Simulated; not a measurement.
The system is SnAs.

```
Sn As
1.0
     0.00000    2.84050    2.84050
     2.84050    0.00000    2.84050
     2.84050    2.84050    0.00000
Sn As
1 1
Direct
  0.00000 0.00000 0.00000
  0.50000 0.50000 0.50000
```

Base run:

```yaml
Program: an electronic-structure code
Functional: LDA
Potentials_or_basis: all-electron LAPW, scalar-relativistic
Cutoff: 228 eV (chosen from the basis error)
Basis_error_allowed: 0.001 eV/atom
k_mesh: 8 × 8 × 8
Occupations: fermi-dirac, width 0.05 eV
Spin: no spin polarisation
```

Its results: pressure -0.3 GPa.

Question: The run is repeated on the same cell with these changes: functional from LDA to PBEsol. What comes out?

Answer: Pressure 1.4 GPa.

PBEsol binds less tightly than LDA, so the same cell stands under more pressure.

Time and hardware: of two timed runs behind this (inputs of 2 atoms), the shorter needed 9.9 s of wall time and the longer 10 s, on one thread of Arm Neoverse V2. The hosts were shared, so the times are rough. The program was a development build.
